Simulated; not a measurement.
Rough cost of magnetic runs on TaNi3 (I4/mmm), 2 threads of AMD EPYC 7R43 64-Core Processor (Zen 3), on a shared host.

```
Ta Ni
1.0
    -1.81350    1.81350    3.72750
     1.81350   -1.81350    3.72750
     1.81350    1.81350   -3.72750
Ta Ni
1 3
Direct
  0.00000 0.00000 0.00000
  0.75000 0.25000 0.50000
  0.25000 0.75000 0.50000
  0.50000 0.50000 0.00000
```

```tsv
run	functional, mesh	k points solved	bands	iterations	wall time (s)	peak memory (GiB)
PAW: field of 600 T on the spins	PBE, 11×11×11	126	41	19	18	0.66
PAW: field of 300 T on the spins	PBE, 11×11×11	126	41	19	18	0.66
AE-PAW: total moment held at 0.6 μB	PBE, 11×11×11	126	49	17	86	2
PAW: total moment held at 2.7 μB	PBE, 11×11×11	126	42	11	13	0.68
PAW: total moment held at 3.6 μB	PBE, 11×11×11	126	43	12	17	0.7
LAPW: total moment held at 0.6 μB	PBE, 11×11×11	126	59	13	130	1.9
PAW: free moments from the typed start	PBE, 11×11×11	126	43	19	26	0.7
LAPW: total moment held at 1.2 μB	PBE, 11×11×11	126	59	16	150	1.9
LAPW: no spin polarisation	PBE, 11×11×11	126	59	14	76	1.2
```

(1) Roughly how much dearer is an iteration by LAPW than by PAW among the runs with the first row's mesh and spin treatment (collinear)?

Answers

(1) About 9 times (medians of wall time over iterations; times from a shared host are rough).
